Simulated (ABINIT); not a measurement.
**CuO (Tenorite): single point with PBE**

Crystal: CuO (Tenorite).

```xyz
4
Lattice="2.3418 -1.7113 0.0000 2.3418 1.7113 0.0000 -0.8500 0.0000 5.0579" Properties=species:S:1:pos:R:3 pbc="T T T"
Cu    0.7459   -0.8557    2.5289
Cu    1.1709    0.8557    0.0000
O     1.7043    0.2793    3.7934
O     2.1293   -0.2793    1.2645
```

```
Program             : ABINIT 10.8.3 (patched build)
Task                : single point
Functional          : PBE
Potentials or basis : PseudoDojo NC SR PBE v0.5 standard
Cutoff              : 1252 eV
k mesh              : 8 × 8 × 4
Occupations         : fermi-dirac, width 0.05 eV
Spin                : no spin polarisation
```

```yaml
Pressure: 5.5 GPa
Largest_force: 0.288 eV/Å
Band_gap_on_the_k_mesh: none (metal or under the smearing width)
Valence_electrons_inside_the_program's_atomic_spheres: Cu 17.30; O 6.20
```

Forces in eV/Å, atoms in the order of the input:
```
Cu   0.000  0.000  0.000
Cu   0.000  0.000  0.000
O    0.000 -0.288  0.000
O    0.000  0.288  0.000
```

Stress tensor (GPa, compression positive):
```
 5.18  0.00 -1.00
 0.00  6.88  0.00
-1.00  0.00  4.54
```

Levels at points of the mesh, in eV from the Fermi level:
| k point | band 22 | band 23 | band 24 | band 25 | band 26 | band 27 | band 28 | band 29 |
| --- | --- | --- | --- | --- | --- | --- | --- | --- |
| (0.00, 0.00, 0.00) | -2.15 | -2.09 | -1.60 | 0.20 | 0.92 | 1.68 | 5.98 | 8.08 |
| (0.50, 0.00, 0.00) | -1.54 | -1.49 | -1.35 | -0.02 | 0.23 | 4.80 | 6.25 | 6.88 |
| (0.50, 0.50, 0.00) | -2.06 | -1.65 | -1.15 | -0.62 | 1.04 | 3.28 | 7.03 | 8.44 |
| (0.00, 0.00, 0.50) | -2.17 | -1.49 | -1.49 | 0.22 | 0.22 | 3.88 | 3.88 | 11.63 |
| (0.50, 0.00, 0.50) | -2.08 | -1.66 | -1.54 | -0.09 | 0.73 | 5.05 | 6.47 | 8.00 |
| (0.50, 0.50, 0.50) | -1.61 | -1.25 | -1.25 | -0.43 | -0.43 | 5.16 | 5.16 | 8.95 |

It took 7 min on 1 thread of Arm Neoverse V1, on a shared host, peak memory 0.21 GiB.

Caveat: the run has no spin polarisation; semilocal functionals often make such compounds metallic where correlation or magnetic order opens a gap, which also shifts bond lengths. With open d or f shells a metallic result of PBE can be an artefact of self-interaction; +U or a hybrid may open a gap.
